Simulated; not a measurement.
Program: an electronic-structure code.

input.yaml

```yaml
accuracy: low
crystal:
  lattice:
    - [5.4163, 0.0, 0.0]
    - [0.0, 8.5294, 0.0]
    - [0.0, 0.0, 20.817756]
  atoms:
    - { symbol: Ce, position: [0.0, 0.0, 0.0480359] }
    - { symbol: Zn, position: [0.77646665, 0.24128504, 0.14903429] }
    - { symbol: Zn, position: [0.26757441, 0.24240147, 0.1673415] }
    - { symbol: Zn, position: [0.5, 0.25, 0.0480359] }
    - { symbol: Zn, position: [0.47874519, 0.00784183, 0.10806013] }
    - { symbol: Zn, position: [1.02985672, 0.01772425, 0.18763441] }
    - { symbol: Ce, position: [0.49014253, -0.00035689, 0.24617157] }
    - { symbol: Zn, position: [0.30967257, 0.24091095, 0.33819013] }
    - { symbol: Zn, position: [0.77404559, 0.26297909, 0.38896682] }
    - { symbol: Zn, position: [0.99351676, 0.27989463, 0.26110648] }
    - { symbol: Zn, position: [1.00834503, 0.0263697, 0.32660189] }
    - { symbol: Zn, position: [0.32963179, 3.403e-05, 0.40964297] }
    - { symbol: Ce, position: [0.0, 0.5, 0.0480359] }
    - { symbol: Zn, position: [0.73070295, 0.74389826, 0.1462218] }
    - { symbol: Zn, position: [0.24738363, 0.75670369, 0.15475419] }
    - { symbol: Zn, position: [0.5, 0.75, 0.0480359] }
    - { symbol: Zn, position: [0.47597965, 0.51011471, 0.11066806] }
    - { symbol: Zn, position: [1.00543609, 0.50270886, 0.18559057] }
    - { symbol: Ce, position: [0.50583661, 0.50568876, 0.25170806] }
    - { symbol: Zn, position: [0.28807223, 0.75239644, 0.35157185] }
    - { symbol: Zn, position: [0.750191, 0.78876158, 0.36698182] }
    - { symbol: Zn, position: [0.94063481, 0.77052574, 0.25702622] }
    - { symbol: Zn, position: [1.03983654, 0.49983279, 0.35018127] }
    - { symbol: Zn, position: [0.53679592, 0.50769423, 0.39527673] }
    - { symbol: B, position: [-0.28600348, 0.03203909, 0.39032802] }
basis:
  ecutwfc: 420.0
kpoints:
  mp_grid: { grid: [3, 2, 1] }
hamiltonian:
  xc: pbesol
scf:
  occupations: { method: fermi_dirac, width: 0.05 }
  lower_state_search: "off"
  max_iter: 52
md:
  timestep: 10
  n_steps: 25
  ensemble: nvt_langevin
  initial_velocities: maxwell_boltzmann
  seed: 861204
  friction: 0.02
  constraints: [{ sites: [0, 3, 12, 15] }]
```

Launched with:

```bash
$ dft run input.yaml --threads 4 --pin off --max-ram 10240MiB --backend cpu --events-out ev --progress --plain --runs-dir out
```

What does the program answer?

The program refused the input.

```
Error: invalid value for `md.temperature`: is required — the nvt_* ensembles, npt_langevin and the maxwell_boltzmann velocity draw need a target temperature in K
```

The PBEsol dynamics run behind this (25 atoms in its input) lasted 0.02 s of wall time on 4 threads of Intel Xeon 6975P-C (Granite Rapids). The host was shared with other jobs. The program was a development build.
